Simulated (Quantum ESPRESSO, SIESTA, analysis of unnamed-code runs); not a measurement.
# Ti_Al in AlN (P6_3mc): how far do the levels depend on the basis, the k-points and the program? (SIESTA and Quantum ESPRESSO), part 2 of 4

We place the charge-transition levels of Ti_Al in AlN (P6_3mc) with atom-centred orbitals, then repeat the energies at other levels of method to see what holds. Model: a cell of 72 host atoms with 1 Al taken out and 1 Ti put in.

SIESTA and Quantum ESPRESSO ; SIESTA numerical-orbital DFT, PBEsol, DZP basis, PseudoDojo 0.4.1 potentials converted to PSML; charged supercells in a uniform background, point-charge correction with alignment at far sites.

So far. Step 2 (Band edges): The gap at this level is 4.15 eV.

## 3. Relaxing each charge state

Level of this step: SIESTA numerical-orbital DFT, PBEsol, DZP basis, PseudoDojo 0.4.1 potentials converted to PSML; relaxation of all atoms of a defect supercell (SIESTA).

Each state starts from the atoms near the defect displaced at random, so that no symmetry of the ideal site is imposed. An odd electron count needs spin polarisation, and the total moment is held fixed to keep the state apart from its neighbours in spin. Charge 0 is shown in full.

Input file defect.fdf:

```
SystemName                      TiAl35N36
SystemLabel                     defect
NumberOfSpecies                 3
NumberOfAtoms                   72
%block ChemicalSpeciesLabel
  1   13 Al
  2    7 N
  3   22 Ti
%endblock ChemicalSpeciesLabel
LatticeConstant                 1.0 Ang
%block LatticeVectors
     9.367059000    -0.000018000     0.000000000
    -4.683543000     8.112102000     0.000000000
     0.000000000     0.000000000    10.010830000
%endblock LatticeVectors
AtomicCoordinatesFormat         Fractional
%block AtomicCoordinatesAndAtomicSpecies
     0.216580696     0.110348379     0.249044919  1
     0.114682367     0.219938228     0.498189854  1
     0.227298515     0.115892939     0.438455083  2
     0.108046290     0.225254293     0.191092321  2
     0.218953517     0.106092023     0.746820637  1
     0.111111439     0.222221811     0.999630900  1
     0.222222440     0.111110906     0.940357193  2
     0.113291050     0.227843227     0.692320086  2
     0.222803632     0.445650488     0.254529020  1
     0.109608947     0.549945961     0.501304739  1
     0.222572023     0.445760648     0.435486399  2
     0.115926367     0.560461075     0.188293757  2
     0.221887801     0.443520205     0.754567561  1
     0.111111439     0.555555145     0.999630900  1
     0.222222440     0.444444239     0.940357193  2
     0.105491592     0.550591896     0.690742833  2
     0.223544029     0.783642856     0.249328816  1
     0.111111439     0.888888478     0.499630900  1
     0.222445721     0.776824896     0.435466239  2
     0.111110894     0.888889094     0.190357243  2
     0.224701929     0.774268642     0.748555373  1
     0.111111439     0.888888478     0.999630900  1
     0.222222440     0.777777572     0.940357193  2
     0.111110894     0.888889094     0.690357243  2
     0.555555227     0.111111522     0.249630950  1
     0.438838291     0.218843200     0.501634960  1
     0.555555773     0.111110906     0.440357193  2
     0.449400155     0.227075803     0.192326504  2
     0.555555227     0.111111522     0.749630950  1
     0.444444773     0.222221811     0.999630900  1
     0.555555773     0.111110906     0.940357193  2
     0.442873824     0.218809108     0.694514088  2
     0.558312620     0.441056483     0.249870011  1
     0.444725856     0.553559029     0.504202228  3
     0.551820334     0.442840683     0.436392040  2
     0.450019239     0.557306367     0.192253498  2
     0.551871464     0.445536534     0.752546546  1
     0.444444773     0.555555145     0.999630900  1
     0.555555773     0.444444239     0.940357193  2
     0.450167994     0.556763815     0.689338045  2
     0.552465951     0.776412973     0.253949635  1
     0.441457907     0.886801960     0.503964476  1
     0.556297256     0.775158479     0.444450912  2
     0.447435694     0.885740644     0.190788606  2
     0.556994585     0.775926027     0.753849305  1
     0.444444773     0.888888478     0.999630900  1
     0.555555773     0.777777572     0.940357193  2
     0.448244788     0.886869670     0.691774860  2
     0.888888561     0.111111522     0.249630950  1
     0.777778106     0.222221811     0.499630900  1
     0.888889106     0.111110906     0.440357193  2
     0.777777560     0.222222428     0.190357243  2
     0.888888561     0.111111522     0.749630950  1
     0.777778106     0.222221811     0.999630900  1
     0.888889106     0.111110906     0.940357193  2
     0.777777560     0.222222428     0.690357243  2
     0.888888561     0.444444855     0.249630950  1
     0.778974814     0.551151125     0.501078911  1
     0.888889106     0.444444239     0.440357193  2
     0.777289784     0.560574517     0.191093302  2
     0.888888561     0.444444855     0.749630950  1
     0.777778106     0.555555145     0.999630900  1
     0.888889106     0.444444239     0.940357193  2
     0.777935504     0.550301222     0.690201655  2
     0.894889891     0.781804834     0.249018636  1
     0.783190138     0.893766436     0.500889037  1
     0.883407038     0.776494451     0.442187763  2
     0.778116619     0.883736763     0.190628859  2
     0.889802610     0.776003795     0.754107321  1
     0.777778106     0.888888478     0.999630900  1
     0.888889106     0.777777572     0.940357193  2
     0.781937076     0.894846666     0.691004995  2
%endblock AtomicCoordinatesAndAtomicSpecies
%block kgrid.MonkhorstPack
    1   0   0  0.25
    0   1   0  0.25
    0   0   1  0.25
%endblock kgrid.MonkhorstPack
XC.Functional                   GGA
XC.Authors                      PBEsol
PAO.BasisSize                   DZP
PAO.EnergyShift                 0.005 Ry
Mesh.Cutoff                     300 Ry
Spin                            polarized
%block DM.InitSpin
    34   1.000
%endblock DM.InitSpin
Spin.Fix                        true
Spin.Total                      1.0
OccupationFunction              FD
ElectronicTemperature           0.01 eV
MaxSCFIterations                150
SCF.MustConverge                true
SCF.Mixer.Method                Pulay
SCF.Mixer.Weight                0.1
SCF.Mixer.History               10
SCF.DM.Tolerance                3.0e-4
SCF.H.Tolerance                 3.0e-3 eV
WriteForces                     true
Charge.Mulliken                 end
SaveRho                         true
SaveElectrostaticPotential      true
Charge.Hirshfeld                end
Charge.Voronoi                  end
MD.TypeOfRun                    Broyden
MD.Steps                        90
MD.MaxForceTol                  0.04 eV/Ang
MD.MaxDispl                     0.15 Ang
WriteCoorStep                   true
AtomCoorFormatOut               Fractional
```

On the command line:

```console
OMP_NUM_THREADS=1 siesta defect.fdf > defect.out
```

The program printed:

```text
Version         : 5.4.2

                           ***********************
                           *  WELCOME TO SIESTA  *
                           ***********************

[...]
reinit: Reading from file defect.fdf

reinit: -----------------------------------------------------------------------
reinit: System Name: TiAl35N36
reinit: -----------------------------------------------------------------------
reinit: System Label: defect
reinit: -----------------------------------------------------------------------

[...]
initatom: Reading input for the pseudopotentials and atomic orbitals ----------
Species number:   1 Atomic number:   13 Label: Al
Species number:   2 Atomic number:    7 Label: N
Species number:   3 Atomic number:   22 Label: Ti

[... pseudopotential checks and orbital generation ...]

prinput: Basis input

PAO.BasisType split

%block ChemicalSpeciesLabel
    1   13 Al                      # Species index, atomic number, species label
    2    7 N                       # Species index, atomic number, species label
    3   22 Ti                      # Species index, atomic number, species label
%endblock ChemicalSpeciesLabel

%block PAO.Basis                 # Define Basis set
# WARNING: This information might be incomplete!
Al                    2                    # Species label, number of l-shells
 n=3   0   2                         # n, l, Nzeta
   6.641      4.635
   1.000      1.000
 n=3   1   2 P   1                   # n, l, Nzeta, Polarization, NzetaPol
   8.738      6.223
   1.000      1.000
N                     2                    # Species label, number of l-shells
 n=2   0   2                         # n, l, Nzeta
   4.265      2.697
   1.000      1.000
 n=2   1   2 P   1                   # n, l, Nzeta, Polarization, NzetaPol
   5.254      3.313
   1.000      1.000
Ti                    5                    # Species label, number of l-shells
 n=3   0   1                         # n, l, Nzeta
   3.021
   1.000
 n=4   0   2                         # n, l, Nzeta
   8.229      5.949
   1.000      1.000
 n=3   1   1                         # n, l, Nzeta
   3.407
   1.000
 n=4   1   1                         # n, l, Nzeta
   8.229
   1.000
 n=3   2   2                         # n, l, Nzeta
[...]
%endblock PAO.Basis

prinput: ----------------------------------------------------------------------

coor:   Atomic-coordinates input format  =     Fractional

[...]
siesta: System type = bulk

initatomlists: Number of atoms, orbitals, and projectors:     72   942   936

[... echo of the settings ...]

siesta: k-grid: Number of k-points = 1
siesta: k-points from Monkhorst-Pack grid
siesta: k-cutoff (effective) =     4.684 Ang
siesta: k-point supercell and displacements
siesta: k-grid:     1     0     0      0.250
siesta: k-grid:     0     1     0      0.250
siesta: k-grid:     0     0     1      0.250

diag: Algorithm                                     = D&C
diag: Absolute tolerance                            =  0.100E-15
diag: Orthogonalization factor                      =  0.100E-05

superc: Internal auxiliary supercell:     5 x     5 x     3  =      75
superc: Number of atoms, orbitals, and projectors:   5400  70650  70200

                     ====================================
                        Begin Broyden opt. move =      0
                     ====================================

[...]
superc: Internal auxiliary supercell:     5 x     5 x     3  =      75
superc: Number of atoms, orbitals, and projectors:   5400  70650  70200

outcell: Unit cell vectors (Ang):
        9.367059   -0.000018    0.000000
       -4.683543    8.112102    0.000000
        0.000000    0.000000   10.010830

outcell: Cell vector modules (Ang)   :    9.367059    9.367058   10.010830
outcell: Cell angles (23,13,12) (deg):     90.0000     90.0000    120.0002
outcell: Cell volume (Ang**3)        :    760.6875
[...]
Initializing Density Matrix...

[...]
DM filled with atomic data (user-defined):

InitMesh: MESH = 90 x 90 x 108 = 874800
InitMesh: Mesh cutoff (required, used) =   300.000   321.669 Ry

[...]
iscf     Eharris(eV)        E_KS(eV)     FreeEng(eV)     dDmax     Ef_up Ef_dn(eV) dHmax(eV)
   scf:    1   -13569.663958   -13938.708978   -13938.709067  0.757370 -4.014479 -4.376843 16.927285
[...]
scf:    2   -14029.745536   -13989.675035   -13989.683388  0.407222 -4.674136 -4.463972  7.982479
[...]
scf:    3   -14046.822176   -14020.656152   -14020.666851  0.041094 -4.471906 -4.232840  4.763978
[...]
scf:    4   -14045.153779   -14038.780813   -14038.792230  0.062184 -4.033383 -3.900436  1.111547
[...]
scf:    5   -14038.640556   -14038.829130   -14038.837768  0.060773 -3.861537 -3.838259  1.558797
[...]
scf:    6   -14038.850349   -14038.883383   -14038.893908  0.030977 -3.964643 -3.874994  0.238148
[...]
scf:    7   -14038.904959   -14038.895527   -14038.905742  0.005349 -3.961204 -3.877447  0.123464
[...]
scf:    8   -14038.909146   -14038.902691   -14038.912359  0.011271 -3.968617 -3.881695  0.105484
[...]
scf:    9   -14038.907697   -14038.905340   -14038.914570  0.006901 -3.968910 -3.883591  0.040946
[...]
scf:    1   -14040.374853   -14040.371048   -14040.371140  0.061759 -4.552459 -4.393826  0.033467
[...]
scf:    2   -14040.368386   -14040.370306   -14040.370390  0.008725 -4.568442 -4.406660  0.105415
[...]
scf:    3   -14040.371365   -14040.371169   -14040.371258  0.006434 -4.556050 -4.394349  0.007460
[...]
scf:    4   -14040.371181   -14040.371176   -14040.371264  0.000217 -4.555605 -4.397757  0.004317
[...]
scf:    5   -14040.371181   -14040.371179   -14040.371266  0.000184 -4.555747 -4.398081  0.002090
     spin moment: {S} , |S| = {        0.0        0.0    1.00000 }     1.00000

SCF Convergence by DM+H criterion
[...]
SCF cycle converged after 5 iterations

[...]
siesta: E_KS(eV) =           -14040.3712

siesta: Atomic forces (eV/Ang):
     1   -0.001957    0.009364    0.003488
     2    0.001998    0.000511    0.003144
     3    0.008107    0.007088    0.003402
     4   -0.008792   -0.002122    0.000433
     5    0.003521    0.002037    0.007513
     6    0.003705   -0.001757   -0.000429
     7    0.004841    0.001035    0.005740
     8    0.005176   -0.005110    0.004865
     9   -0.006969   -0.009475    0.009847
    10    0.000447    0.001667    0.008343
[...]
68   -0.008322   -0.006194   -0.004970
    69    0.002329    0.000376    0.000479
    70   -0.010961   -0.007988   -0.004800
    71   -0.005057   -0.000386   -0.002037
    72    0.003556   -0.000422    0.003346
   Tot    0.004004    0.001511    0.040152
   Max    0.030883
   Res    0.005885    sqrt( Sum f_i^2 / 3N )
   Max    0.030883    constrained

Stress tensor Voigt[x,y,z,yz,xz,xy] (kbar):      -16.23       -4.85       -9.96        0.24       -1.24       10.15
[...]
outcoor: Relaxed atomic coordinates (fractional):
    0.22227462    0.11097933    0.25046198   1       1  Al
    0.10945800    0.22195630    0.50082155   1       2  Al
    0.22169475    0.11168223    0.44116841   2       3  N
    0.11129405    0.22115915    0.19002685   2       4  N
    0.22244466    0.11079175    0.75040013   1       5  Al
    0.11101734    0.22198108    0.99993493   1       6  Al
    0.22195165    0.11105591    0.94071138   2       7  N
    0.11137380    0.22156615    0.69102290   2       8  N
    0.21959122    0.44335372    0.24775551   1       9  Al
    0.10923611    0.55567976    0.50122522   1      10  Al
    0.21090828    0.44081632    0.43682989   2      11  N
    0.11086946    0.55618516    0.18965935   2      12  N
    0.22386667    0.44375961    0.75039104   1      13  Al
    0.11101076    0.55602131    0.99969133   1      14  Al
    0.22205198    0.44470717    0.94202973   2      15  N
    0.11221823    0.55488271    0.69150888   2      16  N
    0.22241131    0.77772874    0.25049950   1      17  Al
    0.11051090    0.88902256    0.50041346   1      18  Al
    0.22167251    0.77824148    0.44130434   2      19  N
    0.11148558    0.88869079    0.19113631   2      20  N
[...]
0.44750406    0.55305967    0.49024757   3      34  Ti
[...]
0.77889033    0.55587708    1.00038265   1      62  Al
[...]
0.77897122    0.55466103    0.69175288   2      64  N
    0.88919685    0.77782444    0.25046858   1      65  Al
    0.77836571    0.89051172    0.50090149   1      66  Al
    0.88783754    0.77755701    0.44116437   2      67  N
    0.77951890    0.88936732    0.19023855   2      68  N
    0.88913065    0.77736528    0.75052431   1      69  Al
    0.77876927    0.88948615    1.00015190   1      70  Al
    0.88908517    0.77797879    0.94086353   2      71  N
    0.77876125    0.88881304    0.69113788   2      72  N

[...]
siesta: Final energy (eV):
siesta:  Band Struct. =   -4239.276962
siesta:       Kinetic =    8548.935948
siesta:       Hartree =    3378.716695
[...]
siesta:         Exch. =   -3905.925984
siesta:         Corr. =    -411.544813
[...]
siesta:   Exch.-corr. =   -4317.470797
siesta:  Ion-electron =  -14820.408274
siesta:       Ion-ion =   -6830.144751
[...]
siesta:         Total =  -14040.371179
siesta:      Fermi_up =      -4.555747
siesta:      Fermi_dn =      -4.398081

siesta: Stress tensor (static) (eV/Ang**3):
siesta:    -0.010132    0.006337   -0.000776
siesta:     0.006337   -0.003028    0.000148
siesta:    -0.000777    0.000148   -0.006217

siesta: Cell volume =        760.687471 Ang**3

siesta: Pressure (static):
siesta:                Solid            Molecule  Units
siesta:           0.00007035          0.00007038  Ry/Bohr**3
siesta:           0.00645896          0.00646161  eV/Ang**3
siesta:          10.34838912         10.35264191  kBar

[...]
mulliken: Qtot =      149.000

[...]
mulliken: Qtot =      148.000

Mulliken Atomic Populations:
Atom #   charge [q] valence [e]      Sz [e]  Species
     1     0.215023    2.784977    0.000853  Al
     2     0.164777    2.835223    0.006575  Al
     3    -0.205498    5.205498   -0.000710  N
     4    -0.199337    5.199337   -0.000480  N
     5     0.218739    2.781261    0.002686  Al
     6     0.200941    2.799059    0.000426  Al
     7    -0.205067    5.205067   -0.000275  N
     8    -0.199186    5.199186   -0.002135  N
     9     0.167166    2.832834    0.006460  Al
    10     0.169064    2.830936    0.006676  Al
    11    -0.379161    5.379161    0.004065  N
    12    -0.196711    5.196711    0.000758  N
    13     0.187818    2.812182    0.012175  Al
    14     0.191995    2.808005    0.000837  Al
    15    -0.213811    5.213811    0.001124  N
    16    -0.202501    5.202501   -0.000530  N
    17     0.219804    2.780196   -0.001279  Al
    18     0.214101    2.785899    0.000689  Al
    19    -0.207870    5.207870    0.000079  N
    20    -0.210295    5.210295    0.000447  N
[...]
34     1.148825   10.851175    0.909492  Ti
[...]
62     0.203486    2.796514    0.000312  Al
[...]
64    -0.199125    5.199125    0.000336  N
    65     0.217706    2.782294    0.001263  Al
    66     0.168656    2.831344    0.006762  Al
    67    -0.206882    5.206882   -0.000844  N
    68    -0.199206    5.199206   -0.000570  N
    69     0.219476    2.780524    0.002470  Al
    70     0.202904    2.797096    0.000470  Al
    71    -0.203969    5.203969   -0.000286  N
    72    -0.200682    5.200682   -0.002007  N
 Total    -0.000000                1.000000

[...]
Job completed
```

The steps and moves of this run count from the displaced start.

The steps of the relaxation:

```csv
step,energy less that of the first step (eV),largest force (eV/Å)
0,0.0000,3.2206
1,-1.0810,1.2429
2,-1.3195,0.5963
3,-1.3930,0.3350
4,-1.4248,0.2854
5,-1.4424,0.1878
6,-1.4523,0.1249
7,-1.4592,0.0916
8,-1.4625,0.0487
9,-1.4639,0.0317
```

The atoms that moved most (Å):

```csv
atom,dx,dy,dz,length
Ti34,0.028,-0.004,-0.140,0.143
N43,-0.037,0.114,-0.074,0.141
N35,0.115,-0.042,0.022,0.124
N11,-0.086,-0.040,0.013,0.096
Al41,0.024,0.038,-0.061,0.075
Al9,-0.019,-0.019,-0.068,0.073
N40,-0.021,-0.021,0.063,0.070
Al2,-0.058,0.016,0.026,0.066
```

Neighbours of Ti34 at the end:

```csv
atom,distance (Å)
N35,1.932
N43,1.989
N11,1.993
N40,2.056
N36,2.966
Al33,3.014
Al41,3.051
Al9,3.052
```

Energies on the run's own zero. States near gap, by row:

```csv
spin,k,band,energy (eV),filled by count
up,0,145,-8.65,1
up,0,146,-8.601,1
up,0,147,-8.575,1
up,0,148,-8.463,1
up,0,149,-4.632,1
up,0,150,-4.48,0
up,0,151,-4.08,0
up,0,152,-3.902,0
up,0,153,-3.586,0
down,0,144,-8.748,1
down,0,145,-8.645,1
down,0,146,-8.592,1
down,0,147,-8.57,1
down,0,148,-8.457,1
down,0,149,-4.09,0
down,0,150,-3.82,0
down,0,151,-3.654,0
down,0,152,-3.425,0
```

Spin density in the ac plane at fractional y = 0.556, through the centre, with atoms of Al and N and Ti within 0.45 Å of it.

Ten even steps from '_' (-0.02 e/Å³) to '@' (0.38 e/Å³), each cell a mean:
```
____________________________________________________
____________________________________________________
____________________________________________________
____________________________________________________
____________________________________________________
____________________________________________________
____________________________________________________
____________________________________________________
____________________________________________________
____________________..______________________________
__________________..--::--::..______________________
__________________..**++++::________________________
____________________::--@@##..______________________
____________________::::==--..______________________
__________________________..________________________
____________________________________________________
____________________________________________________
____________________________________________________
____________________________________________________
____________________________________________________
____________________________________________________
____________________________________________________
____________________________________________________
____________________________________________________
```
Columns run along a (9.4 Å), rows up along c (10.0 Å). Atoms in or near the plane, at fractional coordinates: Al at (0.11, 0.50), N at (0.11, 0.19), Al at (0.11, 0.00), N at (0.11, 0.69), Ti at (0.45, 0.49), N at (0.45, 0.19), Al at (0.44, 0.00), N at (0.45, 0.70), Al at (0.78, 0.50), N at (0.78, 0.19), Al at (0.78, 0.00), N at (0.78, 0.69).

Valence density in the ac plane at fractional y = 0.556, through the centre, with atoms of Al and N and Ti within 0.45 Å of it. It is the smooth field of the valence electrons, not physical close to the nuclei.

Ten steps, logarithmic in the rise over the least value, from '0' (0.0 e/Å³) to '9' (7.1 e/Å³), each cell a mean:
```
32102344432012344331013344
32112344432112344332123344
22111233321112233221112233
11111122211111122211111222
22332211123332211222332211
34565322235665322245654322
46787532347886422357875322
46887532247886422357786322
35676421235665311246764211
23444211123443211134443211
22222211136875211222222211
22001232248998422221012333
32102333348998433331013344
32112344336886334332123344
22111233322332233221112233
11111122211111122111111222
22232211122332211122322211
34565322235664322245654222
46787432357886422357875322
46877532357786422357786322
35776421235765311246764211
23444211123443211134443211
22222211122222211222222211
22001233321002233321012333
```
Columns run along a (9.4 Å), rows up along c (10.0 Å). Atoms in or near the plane, at fractional coordinates: Al at (0.11, 0.50), N at (0.11, 0.19), Al at (0.11, 0.00), N at (0.11, 0.69), Ti at (0.45, 0.49), N at (0.45, 0.19), Al at (0.44, 0.00), N at (0.45, 0.70), Al at (0.78, 0.50), N at (0.78, 0.19), Al at (0.78, 0.00), N at (0.78, 0.69).

(Part 2 of 4 ends here.)

[Logs are printed without paths, hosts, clocks, repeated set-up lines and the standing remarks that a program may print on its own settings, such as how far it seeks lower states.]

[Hosts, paths, dates, database ids (printed as entryN), source tags and the programs' standing remarks are cut or masked in the printed files.]

[For some hosts the program warned that the k-mesh of the response run may be too coarse for force constants and the static dielectric constant; such warnings are not shown here.]

[Charge tables in the logs are Mulliken or Hirshfeld populations, whose sizes and signs can differ; where basis functions stand at a vacancy, SIESTA counts their charge against the missing atom's valence.]

[In relaxation paths of CP2K, step 0 can be the structure after the first move, since the trajectory file begins there, and the last row can be the final structure solved once more.]

[This study's Quantum ESPRESSO runs used version 7.5.]
